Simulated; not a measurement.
Input file of a DFT run on LuAl2Ge2 with the program:

```yaml
crystal:
  lattice:
    - [4.2548652333, 0.0, 0.0]
    - [-2.1274326167, 3.6848213817, 0.0]
    - [0.0, 0.0, 6.518118591]
  atoms:
    - { symbol: Lu, position: [0.0, 0.0, 0.0] }
    - { symbol: Al, position: [0.3333333333, 0.6666666667, 0.647023623] }
    - { symbol: Al, position: [0.6666666667, 0.3333333333, 0.352976377] }
    - { symbol: Ge, position: [0.3333333333, 0.6666666667, 0.249687978] }
    - { symbol: Ge, position: [0.6666666667, 0.3333333333, 0.750312022] }
basis:
  ecutwfc: 420
  ecutrho_ratio: 4
kpoints:
  mp_grid: { grid: [8, 8, 6] }
hamiltonian:
  xc: pbe
scf:
  occupations: { method: gaussian, width: 0.05 }
output:
  forces: true
  stress: true
  eigenvalues: true
  populations: true
magnetization:
  noncollinear: true
  spin_orbit: true
relax:
  f_tol: 0.02
  max_steps: 40
  cell: { stress_tol: 0.2, fix: [volume] }
```

Launched as:
```sh
dft run input.yaml --threads 4 --pin off --max-ram 8192MiB --backend cpu --events-out ev --progress --plain --runs-dir out
```

The chain of runs began from a cell as deposited in COD, expanded in volume.

**Question.** Before reading the output: what should come out?

**Answer.** Energy lowered by 1.2 meV/atom, pressure -0.1 GPa, gap on the mesh zero (metallic) (PBE+SOC).

Output, machine lines left out:

```
Lu: projections on atomic orbitals take those of the free atom [Kr 4d10] 4f14 5s2 5p6 5d1 6s2, of charge +0.00 (hamiltonian.pseudopotentials.projection_atoms); the dataset's partial waves leave at most 6.8e-7 of an orbital's norm unspanned inside its sphere
Pseudopotentials: kind: paw_fr
Pseudopotential: Lu, paw_fr, valence charge 25, recommended cutoff 420 eV (normal), Lu.paw#standard-fr
Pseudopotential: Al, paw_fr, valence charge 3, recommended cutoff 420 eV (normal), Al.paw#standard-fr
Pseudopotential: Ge, paw_fr, valence charge 14, recommended cutoff 420 eV (normal), Ge.paw#standard-fr
Crystal: 5 atoms, lattice volume = 102.194 Å³
Basis set: ecut = 420 eV, 1971 PW (Γ), exchange–correlation on 60×60×90 points (8 copies of the dense FFT grid, shifted against one another)
Bands: 72, of which v1, the nominal top of the filled ones, is band 59 counted from 1 (58 counted from 0)
Symmetry: 12 space group operations + 12 with time reversal
Magnetic group: BNS 164.86 (UNI 1316), of the structure as read, at distance tolerance 4.7e-5 Å
k-points: 50 of 384
Projection manifold: j_resolved (fully-relativistic pseudo-atomic orbitals)
Initial density: superposition of atomic densities (chi_scale 0.1, normalization cell, long waves kept (reshape's long-wave potential 0.05 eV rms))
Initial wavefunctions: pseudopotential atomic-orbital guess
Functional: x = pbe(κ = 0.804, μ = 0.21951), c = pbe(β = 0.06672)
```

```
SCF iter   1: F=—  HF=-24417.709538 eV  |F-HF|=—  |Δ(HF+E_count)|=         —  Δρ=4.92e-2  dr2=6.06e0  dr2_m=0.00e0 (ungated)  |M|=0.00e0 ∫|m|=0.00e0 μB
SCF iter   2: F=—  HF=-24417.051314 eV  |F-HF|=—  |Δ(HF+E_count)|=   6.58e-1  Δρ=3.25e-2  dr2=2.92e0  dr2_m=0.00e0 (ungated)  |M|=0.00e0 ∫|m|=0.00e0 μB
SCF iter   3: F=—  HF=-24416.602789 eV  |F-HF|=—  |Δ(HF+E_count)|=   4.49e-1  Δρ=1.63e-2  dr2=6.50e-1  dr2_m=0.00e0 (ungated)  |M|=0.00e0 ∫|m|=0.00e0 μB
SCF iter   4: F=—  HF=-24416.445792 eV  |F-HF|=—  |Δ(HF+E_count)|=   1.57e-1  Δρ=6.40e-3  dr2=9.63e-2  dr2_m=0.00e0 (ungated)  |M|=0.00e0 ∫|m|=0.00e0 μB
SCF iter   5: F=—  HF=-24416.447638 eV  |F-HF|=—  |Δ(HF+E_count)|=   1.85e-3  Δρ=3.53e-3  dr2=2.29e-2  dr2_m=0.00e0 (ungated)  |M|=0.00e0 ∫|m|=0.00e0 μB
SCF iter   6: F=—  HF=-24416.439389 eV  |F-HF|=—  |Δ(HF+E_count)|=   8.25e-3  Δρ=1.04e-3  dr2=2.59e-3  dr2_m=0.00e0 (ungated)  |M|=0.00e0 ∫|m|=0.00e0 μB
SCF iter   7: F=—  HF=-24416.440892 eV  |F-HF|=—  |Δ(HF+E_count)|=   1.50e-3  Δρ=6.07e-4  dr2=1.12e-3  dr2_m=0.00e0 (ungated)  |M|=0.00e0 ∫|m|=0.00e0 μB
SCF iter   8: F=—  HF=-24416.440912 eV  |F-HF|=—  |Δ(HF+E_count)|=   2.05e-5  Δρ=2.40e-4  dr2=1.05e-4  dr2_m=0.00e0 (ungated)  |M|=0.00e0 ∫|m|=0.00e0 μB
SCF iter   9: F=—  HF=-24416.440950 eV  |F-HF|=—  |Δ(HF+E_count)|=   3.75e-5  Δρ=9.60e-5  dr2=1.30e-5  dr2_m=0.00e0 (ungated)  |M|=0.00e0 ∫|m|=0.00e0 μB
SCF iter  10: F=—  HF=-24416.440826 eV  |F-HF|=—  |Δ(HF+E_count)|=   1.24e-4  Δρ=2.59e-5  dr2=8.55e-7  dr2_m=0.00e0 (ungated)  |M|=0.00e0 ∫|m|=0.00e0 μB
...
SCF 1 converged in 11 iterations: F = -24416.440825 eV  dr2 = 3.46e-8
SCF 2 converged in 6 iterations: F = -24416.446257 eV  dr2 = 2.92e-7
SCF 3 converged in 6 iterations: F = -24416.446508 eV  dr2 = 1.59e-8
SCF 4 converged in 6 iterations: F = -24416.446608 eV  dr2 = 9.92e-9
...
SCF iter   3: F=—  HF=-24416.446640 eV  |F-HF|=—  |Δ(HF+E_count)|=   3.02e-4  Δρ=5.60e-6  dr2=7.18e-9  dr2_m=0.00e0 (ungated)  |M|=0.00e0 ∫|m|=0.00e0 μB
SCF iter   4: F=—  HF=-24416.446640 eV  |F-HF|=—  |Δ(HF+E_count)|=   1.17e-7  Δρ=1.59e-6  dr2=1.54e-9  dr2_m=0.00e0 (ungated)  |M|=0.00e0 ∫|m|=0.00e0 μB
SCF iter   5: F=-24416.446640 eV  HF=-24416.446640 eV  |F-HF|=9.09e-11  |Δ(HF+E_count)|=   7.64e-9  Δρ=5.65e-7  dr2=5.36e-10  dr2_m=0.00e0 (ungated)  |M|=0.00e0 ∫|m|=0.00e0 μB
SCF 5 converged in 5 iterations: F = -24416.446640 eV  dr2 = 5.36e-10
```

```
SCF converged after 5 iterations
Magnetization: |M| = 0.0000 μB,  M = (+0.0000, +0.0000, +0.0000) μB
Absolute magnetization: 0.0000 μB (∫|m|)
  site 0: m = (+0.0000, +0.0000, +0.0000) μB, |m| = 0.0000 μB  (R = 1.22 Å)
  site 1: m = (+0.0000, +0.0000, +0.0000) μB, |m| = 0.0000 μB  (R = 1.05 Å)
  site 2: m = (+0.0000, +0.0000, +0.0000) μB, |m| = 0.0000 μB  (R = 1.05 Å)
  site 3: m = (+0.0000, +0.0000, +0.0000) μB, |m| = 0.0000 μB  (R = 1.05 Å)
  site 4: m = (+0.0000, +0.0000, +0.0000) μB, |m| = 0.0000 μB  (R = 1.05 Å)
Free energy (F): -24416.446640 eV
E sigma→0 (E₀):  -24416.445249 eV
Entropy (-TS):   -0.002782 eV (-0.556 meV/atom)
Fermi energy:    10.701671 eV
--- Per-component energies (eV) ---
  E_band       = -298.925062
  E_kinetic    = 688.728457
  E_local      = -13180.546837  (includes V_loc(G=0)·N_el)
  E_nonlocal   = 1432.934306
  E_hartree    = 5744.114205
  E_xc         = -449.882089
  E_vxc        = -447.113562  (∫ρ·V_xc dr)
  E_paw        = -12366.134396  (= ΣΔE_a)
  E_vpaw       = -281.158196  (= ΣTr[D̂ρ^β])
  E_aug_tail   = 0.000618  (compensation charges beyond the density's cutoff)
  E_ewald      = -6285.658123
  E_smearing   = -0.002782  (= −TS)
--- Forces (eV/Å), atoms counted from 1 ---
  atom   1  Lu     0.00000000     0.00000000     0.00000000
  atom   2  Al     0.00000000     0.00000000    -0.00026252
  atom   3  Al     0.00000000     0.00000000     0.00026252
  atom   4  Ge     0.00000000     0.00000000     0.00034306
  atom   5  Ge     0.00000000     0.00000000    -0.00034306
--- Stress (GPa, compression-positive) ---
       -0.098951       0.000000       0.000000
        0.000000      -0.098951       0.000000
        0.000000       0.000000      -0.104421
  P = ⅓ Tr σ = -0.1008 GPa (-1.008 kbar)
--- Relaxed structure (4 steps of the walk, 4 accepted, 1 SCFs on fresh bases) ---
  F+E_penalty+E_count = -24416.44664012 eV   max|allowed force component| = 3.431e-4 eV/Å   (the final SCF, on the basis selected at the relaxed cell)
  cell:  # Å, volume = 102.1938 Å³
    - [4.28125, 0.00000, 0.00000]
    - [-2.14063, 3.70767, 0.00000]
    - [0.00000, 0.00000, 6.43802]
  atoms:
    - { symbol: Lu, position: [0.00000, 0.00000, 0.00000] }
    - { symbol: Al, position: [0.33333, 0.66667, 0.65068] }
    - { symbol: Al, position: [0.66667, 0.33333, 0.34932] }
    - { symbol: Ge, position: [0.33333, 0.66667, 0.25126] }
    - { symbol: Ge, position: [0.66667, 0.33333, 0.74874] }
--- Löwdin populations: 5 sites ---
  site symbol       q [e]
     0     Lu     24.6202
     1     Al      2.6803
     2     Al      2.6803
     3     Ge     14.4377
     4     Ge     14.4377
```

Cost: 75 s on 4 threads of Intel(R) Xeon(R) 6975P-C (Granite Rapids) (shared host), peak memory 1.3 GiB.
